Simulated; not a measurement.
Level of theory: DFT PBE, scalar-relativistic, plane waves, PAW. All cells share a 420 eV cutoff and Γ-centred k meshes spaced at most about 0.3 Å⁻¹ (2π included). No spin polarisation.

These are static total energies at zero pressure.

Question: Which of these relaxed structures of BaS is the lowest in energy?
A.

```
Ba S
1.0
     0.00000    3.51753    3.51753
     3.51753    0.00000    3.51753
     3.51753    3.51753    0.00000
Ba S
1 1
Direct
  0.00000 0.00000 0.00000
  0.75000 0.75000 0.75000
```

B.

```
Ba S
1.0
     5.38132    0.00000    0.00000
    -2.69066    4.66036    0.00000
     0.00000    0.00000    6.38418
Ba S
2 2
Direct
  0.33333 0.66667 0.25000
  0.66667 0.33333 0.75000
  0.33333 0.66667 0.75000
  0.66667 0.33333 0.25000
```

C.

```
Ba S
1.0
     4.36546    0.00000    0.00000
    -2.18273    3.78060    0.00000
     0.00000    0.00000    3.97807
Ba S
1 1
Cartesian
  0.0000 0.0000 0.0000
  0.0000 2.5204 1.9890
```

Answer: B. The next of these, C, lies 37 meV/atom higher. Forms: B P6_3/mmc; C tungsten carbide type, P-6m2; A zinc blende type, F-43m. Counting S atoms around Ba (those within 1.25 times the shortest such distance or 1.15 times the sum of covalent radii): B has Ba 5; C has Ba 6; A has Ba 4. All come from invented guesses. Shaken at random and relaxed again, B came back. Shaken at random and relaxed again, C came back. The lowest form computed isn't among them: it has the rock salt type, space group Fm-3m (No. 225), 33.2 Å³/atom, is reached from a cell as deposited in COD and lies 100 meV/atom below the best shown.

Cells without such a test can be saddle points. Some candidate types were left out of the draw beforehand, so a known form may be missing.
